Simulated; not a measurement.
A run of the program is set up as follows.

input.yaml

```yaml
crystal:
  lattice:
    - [7.298, 0.0, 0.0]
    - [-3.649, 6.3202533968, 0.0]
    - [0.0, 0.0, 3.899]
  atoms:
    - { symbol: W, position: [0.0, 0.5, 0.0] }
    - { symbol: W, position: [0.5, 0.5, 0.0] }
    - { symbol: W, position: [0.5, 0.0, 0.0] }
    - { symbol: O, position: [0.424, 0.212, 0.0] }
    - { symbol: O, position: [0.212, 0.788, 0.0] }
    - { symbol: O, position: [0.788, 0.576, 0.0] }
    - { symbol: O, position: [0.576, 0.788, 0.0] }
    - { symbol: O, position: [0.788, 0.212, 0.0] }
    - { symbol: O, position: [0.212, 0.424, 0.0] }
    - { symbol: O, position: [0.0, 0.5, 0.5] }
    - { symbol: O, position: [0.5, 0.5, 0.5] }
    - { symbol: O, position: [0.5, 0.0, 0.5] }
hamiltonian:
  xc: rpbe
  pseudopotentials: { kind: paw }
kpoints:
  mp_grid: { grid: [4, 4, 7] }
scf:
  occupations: { method: fermi_dirac, width: 0.05 }
output:
  forces: true
  stress: true
  eigenvalues: true
  write_density: true
  write_potential: true
  elf: true
  volumetric_format: npy
relax:
  f_tol: 0.01
  max_steps: 40
  cell: { stress_tol: 0.05 }
```

Potentials or basis: built-in PAW.

Command:

```sh
$ dft run input.yaml --threads 4 --pin off --max-ram 11264MiB --backend cpu --events-out ev --progress --plain --runs-dir out
```

Problem. What does it give for the relaxed cell?

Solution. a = 7.477 Å, b = 7.477 Å, c = 3.844 Å, α = 90.00°, β = 90.00°, γ = 120.00°.

Problem. Estimate the relaxed volume.

Solution. 15.51 Å³/atom.

Step by step:
| step | energy change (eV) | largest force (eV/Å) | volume (Å³) |
| --- | --- | --- | --- |
| 1 | 0.0000 | 0.2128 | 179.84 |
| 2 | -0.3246 | 0.1039 | 186.59 |
| 3 | -0.3323 | 0.0034 | 185.90 |
| 4 | -0.3324 | 0.0002 | 185.86 |
| 5 | -0.3610 | 0.0004 | 185.86 |
| 6 | -0.3605 | 0.0009 | 186.13 |
| 7 | -0.3614 | 0.0009 | 186.13 |

Caveat: odd divisions of the mesh miss points on the zone boundary, where band edges often lie, so the gap on the mesh can be too wide; the plane-wave basis is chosen anew once the cell has moved, so the energies of steps on either side of that aren't comparable; the pressure holds a Pulay correction of +0.5 GPa for the finite cutoff; spin-orbit coupling is left out, which moves the levels of the heavy elements; the PAW data sets come from PBE, with cores solved anew for the run's functional, which leaves a small shift of forces and pressure. Zero-point motion and thermal expansion aren't in these numbers.

Cost: a run of the RPBE cell relaxation behind this (12 atoms in its input) needed 26 s of wall time on 4 threads of Arm Neoverse V2, with a peak memory of 0.63 GiB. The host was shared, and the program was a development build.
